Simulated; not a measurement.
Crystal: YSb.

```
CELL_PARAMETERS angstrom
0.00000 3.09500 3.09500
3.09500 0.00000 3.09500
3.09500 3.09500 0.00000
ATOMIC_POSITIONS crystal
Sb 0.00000 0.00000 0.00000
Y 0.50000 0.50000 0.50000
```

Base run:

```yaml
Program: an electronic-structure code
Functional: PBEsol
Potentials_or_basis: all-electron LAPW, scalar-relativistic
Cutoff: 182 eV
Density_cutoff: 730 eV
Basis_error_allowed: 0.001 eV/atom
k_mesh: 8 × 8 × 8
Occupations: fermi-dirac, width 0.05 eV
Spin: no spin polarisation
Hubbard_terms: Y d U = 6 eV
```

Its results: band gap on the k mesh 0.74 eV, indirect (least direct gap 1.60 eV); pressure 6.4 GPa.

Q: The run is repeated on the same cell with these changes: hubbard terms from Y d U = 6 eV to Y d U = 4 eV. What comes out?

A: Band gap on the k mesh none (metal or under the smearing width); pressure 3.4 GPa.

Caveats: U is the effective U less J, on atomic orbitals that reach past the spheres; the U is typed as a test and isn't derived for this compound; spin-orbit coupling is left out, which moves the levels of the heavy elements (some runs); U without spin polarisation on a metal has little footing (some runs).

A k mesh can miss the band edges.

Not every run made on this cell is shown here.

The run behind this (2 atoms in its input) took 5.2 s of wall time on one thread of Intel Xeon 6975P-C (Granite Rapids), with a peak memory of 0.35 GiB. Command: `dft run input.yaml --threads 1 --pin off --max-ram 3072MiB --backend cpu --events-out ev --progress --plain --runs-dir out`. The host was shared, and the program was a development build.
